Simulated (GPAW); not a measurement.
Here is a GPAW 26.7.0 calculation.

The input run.py:

```python
from ase import Atoms
from ase.filters import FrechetCellFilter
from ase.io import write
from ase.optimize import BFGS
from ase.units import GPa
from gpaw import GPAW, PW, setup_paths

setup_paths.insert(0, '.')

atoms = Atoms(['Ge', 'Ge', 'Ge', 'Ge', 'Ge', 'Ge', 'Ge', 'Ge'],
              cell=[[4.0031158814, 0.0, 0.0],
                    [-2.0015579407, 3.4668000476, 0.0],
                    [0.0, 0.0, 13.15670686]],
              scaled_positions=[[0.3333333333, 0.6666666667, 0.15594157],
                                [0.6666666667, 0.3333333333, 0.84405843],
                                [0.6666666667, 0.3333333333, 0.65594157],
                                [0.3333333333, 0.6666666667, 0.34405843],
                                [0.0, 0.0, 0.09314884],
                                [0.0, 0.0, 0.90685116],
                                [0.0, 0.0, 0.59314884],
                                [0.0, 0.0, 0.40685116]],
              pbc=True)

calc = GPAW(mode=PW(600),
            xc='PBEsol',
            kpts={'size': (5, 5, 2), 'gamma': True},
            occupations={'name': 'fermi-dirac', 'width': 0.05},
            nbands=32,
            convergence={'density': 1e-05, 'forces': 0.0001},
            maxiter=150,
            txt='gpaw.txt')
atoms.calc = calc
opt = BFGS(FrechetCellFilter(atoms, scalar_pressure=2 * GPa), trajectory='relax.traj', logfile='-')
done = opt.run(fmax=0.02, steps=60)
calc.write('gs.gpw')
write('result.traj', atoms)
print('Converged:', done)
print('Cell:', atoms.cell.cellpar().round(4))
print('Volume:', round(atoms.get_volume(), 4))
print(atoms.get_scaled_positions().round(5))
```

Potentials or basis: PAW data sets generated in the run's folder for this functional, pw.

The run is started by

```sh
$ gpaw-setup -f PBEsol Ge
$ OMP_NUM_THREADS=1 python run.py
```

Q: Estimate the space group after relaxing (to 0.05 Å).

A: P6_3/mmc (No. 194).

Q: Estimate the band gap on the k mesh.

A: 0.02 eV, direct.

Q: What does it give for the relaxed volume?

A: 22.31 Å³/atom.

The path:
```csv
step,energy change (eV),largest force (eV/Å),pressure (GPa),volume (Å³)
1,0.0000,0.0274,0.45,182.59
2,0.0005,0.0232,0.53,182.37
3,0.0336,0.0507,2.20,178.01
4,0.0291,0.0315,2.05,178.34
5,0.0280,0.0133,2.02,178.41
6,0.0281,0.0243,2.04,178.38
7,0.0288,0.0330,2.06,178.32
8,0.0298,0.0379,2.11,178.22
9,0.0299,0.0321,2.13,178.20
10,0.0284,0.0207,2.09,178.31
11,0.0264,0.0177,2.03,178.46
```

Caveat: the real-space grid changes only in steps as the cell moves; an odd mesh through Γ misses points on the zone boundary, where band edges often lie.

Cost: the PBEsol cell relaxation behind this (8 atoms in its input) took 6.1 min on one thread of Arm Neoverse V2. The host was shared with other jobs.
